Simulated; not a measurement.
Defects and dopants in SnO2

Calculated with a plane-wave PAW code (scalar-relativistic, PAW set soft_2), not measured. The host crystal, relaxed (Kohn–Sham gap 0.92 eV):

```
Sn O
1.0
     4.76844    0.00000    0.00000
     0.00000    4.76844    0.00000
     0.00000    0.00000    3.21240
Sn O
2 4
Direct
  0.50000 0.50000 0.50000
  0.00000 0.00000 0.00000
  0.19375 0.80625 0.50000
  0.80625 0.19375 0.50000
  0.30625 0.30625 0.00000
  0.69375 0.69375 0.00000
```

Atoms are relaxed in small periodic supercells at the host's cell. Formation energies are those of the neutral defect, with atoms from and to the elements' standard states and no corrections; they are left out where an element with a U changes, an open 4f shell is known to end too high at times, atoms moved far or the cell holds a carrier in a band. Distances are those to the atoms of the nearest element, out to 1.25 times the shortest (mean and range); atoms of other elements can lie among them. They are left out where the atom moved off its site or the cell is too small to hold the shell. Moments under 0.05 μB aren't shown.

```
         defect  method  host atoms  formation energy (eV)  nearest element, host → defect (Å)    notes
Pb on a Sn site  PBEsol          24                   2.78     6 O: 2.07 → 2.14 (2.11 to 2.15)        a
Bi on a Sn site  PBEsol          24                      –     6 O: 2.07 → 2.16 (2.13 to 2.18)  a b d e
      O vacancy  PBEsol          24                      ?                                   ?      b c
     Sn vacancy  PBEsol          24                      –     6 O: 2.07 → 2.16 (2.13 to 2.18)      c d
```

Notes: a, atoms kept the symmetry of the start, so a distorted state could lie lower; b, the moment set at the start was not kept; c, one start alone; d, the neutral cell holds a carrier in a band of the host; e, the odd electron ends without a moment, so a state with one unpaired electron may lie lower.

Task: Fill in the withheld row.

Result: formation energy (eV): 4.09; nearest element, host → defect (Å): 3 Sn: 2.07 → 2.01 (2.00 to 2.03).

Caveats: small cells.

Timing: 24 of the runs behind this took 1.6 s to 5.3 min of wall time each (median 11 s), on 8 threads of Arm Neoverse V1 or Arm Neoverse V2. Among them: PBEsol single point (4 runs, 24 atoms), 2.2 to 3.3 s each; PBEsol cell relaxation (4 runs, 6 atoms), 4 to 5.2 s each; PBEsol phonon run (3 runs), 29 to 31 s each; PBEsol relaxation (9 runs, 23 to 24 atoms), 16 s to 5.3 min each. Launch command: `dft run input.yaml --threads 8 --pin off --max-ram 16384MiB --backend cpu --events-out ev --progress --plain --runs-dir out`. Each time covers all that its run computed. The machines were shared, so the times are rough. The program was a development build.
